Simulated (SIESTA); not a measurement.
NaCNO:

```
Na O N C
1.0
     4.39522   -4.74427    0.00000
     4.39522    4.74427    0.00000
    -4.09684    0.00000    4.40486
Na O N C
1 1 1 1
Direct
  0.04895 0.04895 0.57029
  0.10683 0.10683 0.26882
  0.87468 0.87468 0.72001
  0.98954 0.98954 0.99088
```

The cell comes from a database or a generator and needn't be the stable form of this composition.

| Item | Value |
| --- | --- |
| Program | SIESTA 5.4.2 |
| Task | single point |
| Functional | PBE |
| Potentials or basis | PseudoDojo 0.4 standard (PBE files) |
| Basis | DZP (energy shift 0.003 Ry; two zetas on semicore shells) |
| Grid cutoff | 800 Ry |
| Energy shift | 0.003 Ry |
| k mesh | 5 × 5 × 6 |
| Occupations | fermi-dirac, width 0.05 eV |
| Spin | no spin polarisation |

On this cell: pressure 1.1 GPa; largest force 2.573 eV/Å; band gap on the k mesh 3.79 eV, indirect (least direct gap 3.79 eV).

The same run follows on a disturbed copy (atoms moved at random, drawn with an rms of 0.05 Å):

```xyz
4
Lattice="4.3952 -4.7443 0.0000 4.3952 4.7443 0.0000 -4.0968 0.0000 4.4049" Properties=species:S:1:pos:R:3 pbc="T T T"
Na   -1.9585    0.0426    2.4824
O    -0.1567   -0.0303    1.1799
N     4.7751   -0.0081    3.1833
C     4.6441    0.0240    4.3455
```

Problem. What changes?

Solution. The energy moves by +28.4 meV/atom; pressure 1.9 GPa; largest force 5.476 eV/Å; band gap on the k mesh 3.90 eV, indirect (least direct gap 3.91 eV).

Forces on the atoms (eV/Å):
```
Na   0.370  0.007 -0.276
O   -0.349  0.221  0.316
N    0.449  0.081 -5.457
C   -0.467 -0.309  5.415
```

Stress tensor (GPa, compression positive):
```
 0.12  0.01 -0.91
 0.01 -0.32  0.13
-0.91  0.13  5.84
```

Caveats: an odd mesh through Γ misses points on the zone boundary, where band edges often lie; the basis of atomic orbitals isn't converged, which shifts pressures, moduli and gaps; forces of over 1 eV/Å show positions far from the minimum, so gaps and moduli don't describe the material at rest (some runs).

Of two timed runs behind this (PBE single point; inputs of 4 atoms), the shorter needed 31 s of wall time and the longer 32 s, on one thread of Arm Neoverse V2. Launch command of the longer: `siesta NaCNO.fdf > NaCNO.out 2>&1`. The hosts were shared, so the times are rough.
